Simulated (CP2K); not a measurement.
# NiTe (Imgreite) (P6_3/mmc) in CP2K: settings compared

Aim: see how the results for NiTe (Imgreite) move with the level of theory and the settings. Levels: RPBE, PBEsol. Tasks: single point.

All numbers are computed with CP2K 2026.2; they aren't measurements. Logs are shortened: lines on timing, memory, paths and dates and some standing lists are left out, and cuts for length are marked.

## 1. Starting point

The structure is hexagonal, space group P6_3/mmc (No. 194). Conventional cell: a = 3.957 Å, b = 3.957 Å, c = 5.354 Å, α = 90.00°, β = 90.00°, γ = 120.00°. Te (site symmetry -6m2) has 6 Ni at 2.65 Å as nearest neighbours. Around Ni (site symmetry -3m) lie 6 Te at 2.65 Å and 2 Ni at 2.68 Å.

## 2. Single point, RPBE, collinear spin, ferromagnetic start

The input, nite_scf.inp:

```
&GLOBAL
  PROJECT nite_scf
  RUN_TYPE ENERGY_FORCE
  PRINT_LEVEL LOW
&END GLOBAL
&FORCE_EVAL
  METHOD QS
  STRESS_TENSOR ANALYTICAL
  &DFT
    BASIS_SET_FILE_NAME BASIS_MOLOPT_UZH
    BASIS_SET_FILE_NAME BASIS_MOLOPT_UCL
    POTENTIAL_FILE_NAME POTENTIAL_UZH
    UKS T
    MULTIPLICITY 3
    &MGRID
      CUTOFF 600
      REL_CUTOFF 60
      NGRIDS 5
    &END MGRID
    &QS
      METHOD GPW
      EPS_DEFAULT 1.0E-10
    &END QS
    &KPOINTS
      SCHEME MONKHORST-PACK 8 8 5
      GAMMA_CENTERED T
      SYMMETRY T
      SYMMETRY_BACKEND SPGLIB
    &END KPOINTS
    &SCF
      SCF_GUESS ATOMIC
      EPS_SCF 1.0E-6
      MAX_SCF 150
      ADDED_MOS 20 22
      CHOLESKY OFF
      EPS_EIGVAL 1.0E-7
      &DIAGONALIZATION ON
        ALGORITHM STANDARD
      &END DIAGONALIZATION
      &MIXING ON
        METHOD PULAY_MIXING
        ALPHA 0.4
        BETA 1.5
        NBUFFER 6
      &END MIXING
      &SMEAR ON
        METHOD GAUSSIAN
        SIGMA [eV] 0.05
      &END SMEAR
    &END SCF
    &XC
      &XC_FUNCTIONAL
        &GGA_X_RPBE
        &END GGA_X_RPBE
        &GGA_C_PBE
        &END GGA_C_PBE
      &END XC_FUNCTIONAL
    &END XC
    &PRINT
      &KPOINTS ON
      &END KPOINTS
      &MULLIKEN ON
      &END MULLIKEN
      &MO ON
        ENERGIES T
        OCCUPATION_NUMBERS T
        &EACH
          QS_SCF 0
        &END EACH
        ADD_LAST NUMERIC
      &END MO
      &E_DENSITY_CUBE ON
        STRIDE 2
      &END E_DENSITY_CUBE
      &V_HARTREE_CUBE ON
        STRIDE 2
      &END V_HARTREE_CUBE
      &ELF_CUBE ON
        STRIDE 2
      &END ELF_CUBE
    &END PRINT
  &END DFT
  &SUBSYS
    &CELL
      A 3.9570000000 0.0000000000 0.0000000000
      B -1.9785000000 3.4268625228 0.0000000000
      C 0.0000000000 0.0000000000 5.3540000000
      PERIODIC XYZ
    &END CELL
    &COORD
      SCALED
      Te  0.6666666667 0.3333333333 0.7500000000
      Te  0.3333333333 0.6666666667 0.2500000000
      Ni  0.0000000000 0.0000000000 0.5000000000
      Ni  0.0000000000 0.0000000000 0.0000000000
    &END COORD
    &KIND Te
      BASIS_SET TZVP-MOLOPT-PBE-GTH-q6
      POTENTIAL GTH-PBE-q6
    &END KIND
    &KIND Ni
      BASIS_SET TZVP-MOLOPT-SR-GTH-q18
      POTENTIAL GTH-PBE-q18
      POTENTIAL_FILE_NAME GTH_POTENTIALS
      MAGNETIZATION 1.0
    &END KIND
    &PRINT
      &ATOMIC_COORDINATES ON
      &END ATOMIC_COORDINATES
      &CELL ON
      &END CELL
      &SYMMETRY ON
      &END SYMMETRY
    &END PRINT
  &END SUBSYS
  &PRINT
    &FORCES ON
    &END FORCES
    &STRESS_TENSOR ON
    &END STRESS_TENSOR
  &END PRINT
&END FORCE_EVAL
```

Potentials or basis: POTENTIAL_UZH Te GTH-PBE-q6; GTH_POTENTIALS Ni GTH-PBE-q18; TZVP-MOLOPT-PBE-GTH, TZVP-MOLOPT-SR-GTH basis.

On the command line:

```
OMP_NUM_THREADS=1 cp2k.psmp -i nite_scf.inp -o nite_scf.out
```

nite_scf.out:

```text

 CP2K| version string:                                       CP2K version 2026.2
 CP2K| Input file name                                              nite_scf.inp

 GLOBAL| Force Environment number                                              1
 GLOBAL| Basis set file name                                    BASIS_MOLOPT_UZH
 GLOBAL| Potential file name                                       POTENTIAL_UZH
 GLOBAL| MM Potential file name                                     MM_POTENTIAL
 GLOBAL| Coordinate file name                                      __STD_INPUT__
 GLOBAL| Method name                                                        CP2K
 GLOBAL| Project name                                                   nite_scf
 GLOBAL| Run type                                                   ENERGY_FORCE
 GLOBAL| FFT library                                                       FFTW3
[... 8 lines left out ...]
 GLOBAL| CPU model name                                                  UNKNOWN

 CELL| Volume [angstrom^3]:                                            72.600749
 CELL| Vector a [angstrom]:       3.957     0.000     0.000   |a| =     3.957000
 CELL| Vector b [angstrom]:      -1.979     3.427     0.000   |b| =     3.957000
 CELL| Vector c [angstrom]:       0.000     0.000     5.354   |c| =     5.354000
 CELL| Angle (b,c), alpha [degree]:                                    90.000000
 CELL| Angle (a,c), beta  [degree]:                                    90.000000
 CELL| Angle (a,b), gamma [degree]:                                   120.000000
 CELL| Numerically orthorhombic:                                              NO
 CELL| Periodicity                                                           XYZ

 CELL_REF| Volume [angstrom^3]:                                        72.600749
 CELL_REF| Vector a [angstrom     3.957     0.000     0.000   |a| =     3.957000
 CELL_REF| Vector b [angstrom    -1.979     3.427     0.000   |b| =     3.957000
 CELL_REF| Vector c [angstrom     0.000     0.000     5.354   |c| =     5.354000
 CELL_REF| Angle (b,c), alpha [degree]:                                90.000000
 CELL_REF| Angle (a,c), beta  [degree]:                                90.000000
 CELL_REF| Angle (a,b), gamma [degree]:                               120.000000
 CELL_REF| Numerically orthorhombic:                                          NO
 CELL_REF| Periodicity                                                       XYZ
[... 9 lines left out ...]
 TOTAL NUMBERS AND MAXIMUM NUMBERS

  Total number of            - Atomic kinds:                                   2
                             - Atoms:                                          4
                             - Shell sets:                                     4
                             - Shells:                                        36
                             - Primitive Cartesian functions:                 20
                             - Cartesian basis functions:                    118
                             - Spherical basis functions:                    104

  Maximum angular momentum of- Orbital basis functions:                        3
                             - Local part of the GTH pseudopotential:          2
                             - Non-local part of the GTH pseudopotential:      4

 MODULE QUICKSTEP: ATOMIC COORDINATES IN ANGSTROM

   Atom Kind Element         X             Y             Z       Z(eff)     Mass
      1    1 Te   52      1.978500      1.142288      4.015500   6.0000 127.6000
      2    1 Te   52     -0.000000      2.284575      1.338500   6.0000 127.6000
      3    2 Ni   28      0.000000      0.000000      2.677000  18.0000  58.6934
      4    2 Ni   28      0.000000      0.000000      0.000000  18.0000  58.6934

 Crystal Symmetry Information
       International Symbol:                                            P6_3/mmc
       Point Group Symbol:                                                 6/mmm
       Schoenflies Symbol:                                                 D6h^4
       Number of Symmetry Operations:                                         24

 SCF PARAMETERS         Density guess:                                    ATOMIC
                        --------------------------------------------------------
                        max_scf:                                             150
                        max_scf_history:                                       0
                        max_diis:                                              4
[... 5 lines left out ...]
                        --------------------------------------------------------
                        level_shift [a.u.]:                             0.000000
                        added MOs                                        20   22
                        --------------------------------------------------------
                        Mixing method:                              PULAY_MIXING
                                                charge density mixing in g-space
                        --------------------------------------------------------
                        Smear method:                                   GAUSSIAN
                        Smearing width (sigma) [a.u.]:                  1.84E-03
                        Accuracy threshold:                             1.00E-10
                        --------------------------------------------------------
                        No outer SCF

 *******************************************************************************
[... 43 lines left out ...]

 Extrapolation method: initial_guess

 Spin 1

 Number of electrons:                                                         25
 Number of occupied orbitals:                                                 25
 Number of molecular orbitals:                                                45

 Spin 2

 Number of electrons:                                                         23
 Number of occupied orbitals:                                                 23
 Number of molecular orbitals:                                                45

 Number of orbital functions:                                                104
 Number of independent orbital functions:                                    104

 SCF WAVEFUNCTION OPTIMIZATION

  Step     Update method      Time    Convergence         Total energy    Change
  ------------------------------------------------------------------------------
     1 NoMix/Diag. 0.40E+00    4.0     0.64838597      -355.8467176785 -3.56E+02
     2 Pulay/Diag. 0.40E+00    4.4     0.19650088      -345.6898930751  1.02E+01
     3 Pulay/Diag. 0.40E+00    4.5     0.04185976      -361.1308070717 -1.54E+01
     4 Pulay/Diag. 0.40E+00    4.4     0.01530664      -356.5658228600  4.56E+00
     5 Pulay/Diag. 0.40E+00    4.4     0.01566119      -355.3310054818  1.23E+00
     6 Pulay/Diag. 0.40E+00    4.4     0.01709019      -355.0940610075  2.37E-01
     7 Pulay/Diag. 0.40E+00    4.4     0.01954337      -355.0876125166  6.45E-03
     8 Pulay/Diag. 0.40E+00    4.4     0.00237958      -355.2167301644 -1.29E-01
     9 Pulay/Diag. 0.40E+00    4.5     0.00618665      -355.0930097043  1.24E-01
    10 Pulay/Diag. 0.40E+00    4.4     0.00094877      -355.0594659758  3.35E-02
    11 Pulay/Diag. 0.40E+00    4.4     0.00161985      -355.0664406626 -6.97E-03
    12 Pulay/Diag. 0.40E+00    4.4     0.00116998      -355.0678863844 -1.45E-03
    13 Pulay/Diag. 0.40E+00    4.4     0.00016364      -355.0635276083  4.36E-03
    14 Pulay/Diag. 0.40E+00    4.3     0.00005447      -355.0643783306 -8.51E-04
    15 Pulay/Diag. 0.40E+00    4.4     0.00001555      -355.0645417465 -1.63E-04
    16 Pulay/Diag. 0.40E+00    4.5     0.00000539      -355.0645608679 -1.91E-05
    17 Pulay/Diag. 0.40E+00    4.4     0.00000175      -355.0645371647  2.37E-05
    18 Pulay/Diag. 0.40E+00    4.3     0.00000146      -355.0645289227  8.24E-06
    19 Pulay/Diag. 0.40E+00    4.4     0.00000012      -355.0645272931  1.63E-06

  *** SCF run converged in    19 steps ***

  Electronic density on regular grids:        -47.9999999465        0.0000000535
  Core density on regular grids:               47.9999999961       -0.0000000039
  Total charge density on r-space grids:        0.0000000496
  Total charge density g-space grids:           0.0000000496

  Overlap energy of the core charge distribution:               0.00000000002746
  Self energy of the core charge distribution:               -557.60155533239163
  Core Hamiltonian energy:                                    154.10070126306809
  Hartree energy:                                              86.25342646034458
  Exchange-correlation energy:                                -37.81692562523912
  Smearing free energy correction:                             -0.00017405886410
  Fermi energy:                                                 0.35578157331606

  Total energy:                                              -355.06452729305323
  Total energy (extrapolated to sigma->0):                   -355.06444026362118

 MO| ALPHA EIGENVALUES AND OCCUPATION NUMBERS FOR K POINT 1
 MO|
 MO|  Index      Eigenvalue [a.u.]        Eigenvalue [eV]             Occupation
 MO|      1              -3.529191             -96.034179               1.000000
 MO|      2              -3.529149             -96.033018               1.000000
 MO|      3              -1.936027             -52.681970               1.000000
 MO|      4              -1.936023             -52.681872               1.000000
 MO|      5              -1.935967             -52.680350               1.000000
 MO|      6              -1.935964             -52.680250               1.000000
[... 707 lines left out ...]
 MO|     44               1.092994              29.741885               0.000000
 MO|     45               1.136028              30.912882               0.000000
 MO| Sum:                                                              24.006887
 MO| E(Fermi):            0.355782 a.u.          9.681309 eV
 MO| Band gap:            0.016856 a.u.          0.458673 eV

 [... the levels of further k-points ...]

  Integrated spin density:                                          0.0000003018
  Integrated absolute spin density:                                 0.0000004734

 The sum of alpha and beta density is written in Cube    file format to the file:

 nite_scf-ELECTRON_DENSITY-1_0.cube

 The spin density is written in Cube    file format to the file:

 nite_scf-SPIN_DENSITY-1_0.cube

 !-----------------------------------------------------------------------------!
                     Mulliken Population Analysis

 #  Atom  Element  Kind  Atomic population (alpha,beta) Net charge  Spin moment
       1     Te       1         2.614851     2.614851     0.770297    -0.000000
       2     Te       1         2.614851     2.614852     0.770297    -0.000000
       3     Ni       2         9.385149     9.385148    -0.770297     0.000000
       4     Ni       2         9.385149     9.385149    -0.770297     0.000000
 # Total charge and spin       24.000000    24.000000    -0.000000     0.000000

 !-----------------------------------------------------------------------------!

               ----- ELF is computed on the real space grid -----

 ELF is written in Cube    file format to the file:

 nite_scf-ELF_S1-1_0.cube

 ELF is written in Cube    file format to the file:

 nite_scf-ELF_S2-1_0.cube

 ENERGY| Total FORCE_EVAL ( QS ) energy [hartree]           -355.064526958999409

 FORCES| Atomic forces [hartree/bohr]
 FORCES|   Atom     x               y               z               |f|
 FORCES|      1 -2.54670685E-06  1.61997000E-06 -5.92411024E-08   3.01886205E-06
 FORCES|      2  2.54683300E-06 -1.62018795E-06  6.93951071E-08   3.01930174E-06
 FORCES|      3 -1.00689098E-10 -3.05699649E-10 -3.79103477E-09   3.80467281E-09
 FORCES|      4 -1.30949113E-11  5.01735738E-10 -6.29306473E-09   6.31304791E-09
 FORCES| Sum     1.23653719E-11 -2.19092881E-11  6.99051947E-11
 FORCES| Total atomic force                                       7.42943846E-11

 STRESS| Analytical stress tensor [bar]
 STRESS|                        x                   y                   z
 STRESS|      x        8.30582535726E+04   4.27067188656E+01  -1.58549657163E-06
 STRESS|      y        4.27067188656E+01   8.31075061883E+04   8.69647124367E-07
 STRESS|      z       -1.58549657163E-06   8.69647124367E-07   6.02141577543E+04
 STRESS| 1/3 Trace                                             7.54599725051E+04
 STRESS| Determinant                                           4.15644030050E+14

 STRESS| Eigenvectors and eigenvalues of the analytical stress tensor [bar]
 STRESS|                        1                   2                   3
 STRESS| Eigenvalues   6.02141577543E+04   8.30335816160E+04   8.31321781449E+04
 STRESS|      x           0.000000000069      0.865891741253      0.500231438865
 STRESS|      y          -0.000000000038     -0.500231438865      0.865891741253
 STRESS|      z           1.000000000000     -0.000000000079     -0.000000000002
```

Wall time 1.7 min (1 thread of Arm Neoverse V2, shared host); peak memory 0.55 GiB.

Results:

* Free energy: -9661.7971 eV
* Pressure: 7.5 GPa
* Net moment: 0.00 μB per cell
* Absolute moment: 0.00 μB per cell
* Mulliken charges: Te +0.77; Ni -0.77 e

Caveat: Mulliken charges move with the basis; the potentials were made for another functional, which shifts forces and pressure; the basis of atomic orbitals isn't converged, which shifts pressures, moduli and gaps. Spin-orbit coupling is left out, which matters for the levels of Te.

## 3. Single point, PBEsol, collinear spin, ferromagnetic start

Edit nite_scf.inp of step 2 so:

```diff
@@ -17,3 +17,3 @@
       REL_CUTOFF 60
-      NGRIDS 5
+      NGRIDS 4
     &END MGRID
@@ -47,3 +47,3 @@
         METHOD GAUSSIAN
-        SIGMA [eV] 0.05
+        SIGMA [eV] 0.1
       &END SMEAR
@@ -52,6 +52,5 @@
       &XC_FUNCTIONAL
-        &GGA_X_RPBE
-        &END GGA_X_RPBE
-        &GGA_C_PBE
-        &END GGA_C_PBE
+        &PBE
+          PARAMETRIZATION PBESOL
+        &END PBE
       &END XC_FUNCTIONAL
@@ -71,11 +70,2 @@
       &END MO
-      &E_DENSITY_CUBE ON
-        STRIDE 2
-      &END E_DENSITY_CUBE
-      &V_HARTREE_CUBE ON
-        STRIDE 2
-      &END V_HARTREE_CUBE
-      &ELF_CUBE ON
-        STRIDE 2
-      &END ELF_CUBE
     &END PRINT
```

Potentials or basis: POTENTIAL_UZH Te GTH-PBE-q6; GTH_POTENTIALS Ni GTH-PBE-q18; TZVP-MOLOPT-PBE-GTH, TZVP-MOLOPT-SR-GTH basis.

On the command line:

```
OMP_NUM_THREADS=1 cp2k.psmp -i nite_scf.inp -o nite_scf.out
```

nite_scf.out:

```text

 CP2K| version string:                                       CP2K version 2026.2
 CP2K| Input file name                                              nite_scf.inp

 GLOBAL| Force Environment number                                              1
 GLOBAL| Basis set file name                                    BASIS_MOLOPT_UZH
 GLOBAL| Potential file name                                       POTENTIAL_UZH
 GLOBAL| MM Potential file name                                     MM_POTENTIAL
 GLOBAL| Coordinate file name                                      __STD_INPUT__
 GLOBAL| Method name                                                        CP2K
 GLOBAL| Project name                                                   nite_scf
 GLOBAL| Run type                                                   ENERGY_FORCE
 GLOBAL| FFT library                                                       FFTW3
 GLOBAL| Diagonalization library                                       ScaLAPACK
 GLOBAL| Cholesky decomposition library                                ScaLAPACK
 GLOBAL| DGEMM library                                                      BLAS
 GLOBAL| Direct generalized diagonalization requested                          F
 GLOBAL| Matrix multiplication library                                 ScaLAPACK
[... 921 lines left out ...]

 ENERGY| Total FORCE_EVAL ( QS ) energy [hartree]           -354.512660859705704

 FORCES| Atomic forces [hartree/bohr]
 FORCES|   Atom     x               y               z               |f|
 FORCES|      1 -8.17258749E-07  5.32550214E-07 -2.91819918E-08   9.75896092E-07
 FORCES|      2  8.17388392E-07 -5.32774658E-07  3.97160021E-08   9.76498838E-07
 FORCES|      3 -1.31781152E-10 -2.83209933E-10 -3.87218151E-09   3.88476045E-09
 FORCES|      4 -4.54556502E-11  5.60170451E-10 -6.41459074E-09   6.43916388E-09
 FORCES| Sum    -4.75943550E-11  5.25164825E-11  2.47238033E-10
 FORCES| Total atomic force                                       2.57196129E-10

 STRESS| Analytical stress tensor [bar]
 STRESS|                        x                   y                   z
 STRESS|      x        2.19091643622E+04   3.46987525097E+01   2.43860349775E-07
 STRESS|      y        3.46987525097E+01   2.19491464853E+04  -1.06667527816E-07
 STRESS|      z        2.43860349775E-07  -1.06667527816E-07  -1.35412561847E+04
 STRESS| 1/3 Trace                                             1.01056848876E+04
 STRESS| Determinant                                          -6.51180396048E+12

 STRESS| Eigenvectors and eigenvalues of the analytical stress tensor [bar]
 STRESS|                        1                   2                   3
 STRESS| Eigenvalues  -1.35412561847E+04   2.18891098751E+04   2.19692009724E+04
 STRESS|      x          -0.000000000007      0.865796766516      0.500395802430
 STRESS|      y           0.000000000003     -0.500395802430      0.865796766516
 STRESS|      z           1.000000000000      0.000000000007      0.000000000001
```

It took 76 s on 1 thread of Arm Neoverse V2, shared host; peak memory 0.55 GiB.

Results:

```
Free energy      : -9646.7801 eV
Pressure         : 1.0 GPa
Net moment       : 0.00 μB per cell
Absolute moment  : 0.00 μB per cell
Mulliken charges : Te +0.76; Ni -0.76 e
```

Caveat: Mulliken charges move with the basis; the potentials were made for another functional, which shifts forces and pressure; the basis of atomic orbitals isn't converged, which shifts pressures, moduli and gaps. Spin-orbit coupling is left out, which matters for the levels of Te.
